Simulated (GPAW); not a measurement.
Crystal: TiMo.

```xyz
2
Lattice="1.5936 -2.3604 0.0000 1.5936 2.3604 0.0000 0.0000 0.0000 4.2507" Properties=species:S:1:pos:R:3 pbc="T T T"
Mo    0.0000    0.0000    0.0000
Ti    1.5936    0.0000    2.1254
```

The cell comes from a database or a generator and needn't be the stable form of this composition.

Base run:

- Program: GPAW 26.7.0
- Functional: LDA
- Potentials or basis: the program's PAW data sets (release 1.2.1) made for this functional
- Cutoff: 600 eV
- Basis: pw
- k mesh: 10 × 10 × 6
- Occupations: fermi-dirac, width 0.05 eV
- Spin: no spin polarisation

Its results: band gap on the k mesh none (metal or under the smearing width); pressure -11.7 GPa.

Task: The run is repeated on the same cell with these changes: functional from LDA to RPBE. What comes out?

Result: Band gap on the k mesh none (metal or under the smearing width); pressure 3.1 GPa.

RPBE binds less tightly than LDA, so the same cell stands under more pressure.

Wall-clock times with 2 atoms in the input: RPBE single point, 39 s; LDA single point, 42 s. They ran on one thread of Intel Xeon 6975P-C (Granite Rapids). This isn't a like-for-like benchmark. The hosts were shared with other jobs.
